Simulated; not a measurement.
## EuS: the effect of functional

EuS:

```
CELL_PARAMETERS angstrom
0.00000 2.93825 2.93825
2.93825 0.00000 2.93825
2.93825 2.93825 0.00000
ATOMIC_POSITIONS crystal
Eu 0.00000 0.00000 0.00000
S 0.50000 0.50000 0.50000
```

The cell isn't the ideal one: volume scaled by 0.96.

Alike in all runs:

- Program: an electronic-structure code
- Task: single point
- Potentials or basis: all-electron LAPW, scalar-relativistic
- Cutoff: 212 eV (chosen from the basis error)
- Basis error allowed: 0.001 eV/atom
- k mesh: 8 × 8 × 8
- Occupations: fermi-dirac, width 0.05 eV
- Spin: collinear spin, ferromagnetic start
- Starting moments: [7.0, 0.0] μB

Question: One run gave: pressure -5.9 GPa; moment 6.95 μB. Which functional did it use?
A. PBEsol
B. r2SCAN
C. LDA

Answer: C.

```csv
functional,pressure (GPa),moment (μB)
LDA,-5.9,6.95
PBEsol,-3.8,6.96
r2SCAN,0.0,6.99
```

Caveats: an open f shell can end in a state above the lowest; a cell with one magnetic atom can't hold antiferromagnetic order, which such compounds often take.

Wall times with 2 atoms in the input: LDA single point, 9.3 s; PBEsol single point, 10 s; r2SCAN single point, 20 s. They ran on 2 threads of Intel Xeon Platinum 8488C (Sapphire Rapids). Each time covers all that its run computed. The hosts were shared, and the program was a development build.
